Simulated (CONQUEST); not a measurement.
# PtS under changes of volume

One of the cells (18.672 Å³/atom); the others are scaled copies at fixed shape and fractional positions:

```
CELL_PARAMETERS angstrom
3.49446 0.00000 0.00000
0.00000 3.49446 0.00000
0.00000 0.00000 6.11629
ATOMIC_POSITIONS crystal
Pt 0.50000 0.00000 0.00000
Pt 0.00000 0.50000 0.50000
S 0.00000 0.00000 0.75000
S 0.00000 0.00000 0.25000
```

The cell comes from a database or a generator and needn't be the stable form of this composition.

| Item | Value |
| --- | --- |
| Program | CONQUEST 1.3 |
| Functional | PBEsol |
| Potentials or basis | PseudoDojo NC PBEsol, DZP, grid of 36 × 36 × 60 points |
| k mesh | 8 × 8 × 5 |
| Occupations | fermi-dirac, width 0.05 eV |
| Spin | no spin polarisation |

| volume (Å³/atom) | energy over the lowest point (meV/atom) | pressure (GPa) | gap on the mesh (eV) |
| --- | --- | --- | --- |
| 17.552 | 37.29 | 11.3 | 0.44 |
| 17.925 | 16.40 | 7.0 | 0.33 |
| 18.298 | 4.36 | 3.5 | 0.24 |
| 18.672 | 0.00 | 0.4 | 0.15 |
| 19.045 | ? | ? | ? |
| 19.419 | 12.74 | -5.4 | none |
| 19.792 | 27.70 | -7.3 | none |

Question: What does the run at 19.045 Å³/atom give?

Answer: Energy over the lowest point 3.03 meV/atom; pressure -2.8 GPa; gap on the mesh none.

Worked out: A Birch-Murnaghan fit of order 3 (a polynomial in V^(-2/3)) to the other rows has its minimum at 18.69 Å³/atom with B0 = V·E''(V) = 152 GPa and B' = 4.5 at fixed shape and positions, which overstates the stiffness. It gives 3.18 meV/atom at 19.045 Å³/atom, against the run's 3.03, and -dE/dV = -2.7 GPa, against -2.8.

Energies are extrapolated to zero smearing.

Caveats: the basis of atomic orbitals isn't converged, which shifts pressures, moduli and gaps; spin-orbit coupling is left out, which moves the levels of the heavy elements (some runs); an odd mesh through Γ misses points on the zone boundary, where band edges often lie (some runs).

A gap of «none» marks a metal or a gap under the smearing width.

Run times: 7 timed runs behind this (PBEsol equation of state) needed 2.4 to 3.2 min of wall time each (median 2.7 min), on one thread of Intel Xeon at 2.5 GHz (Skylake/Cascade Lake). Launch command: `OMP_NUM_THREADS=1 Conquest`. The hosts were shared with other jobs.
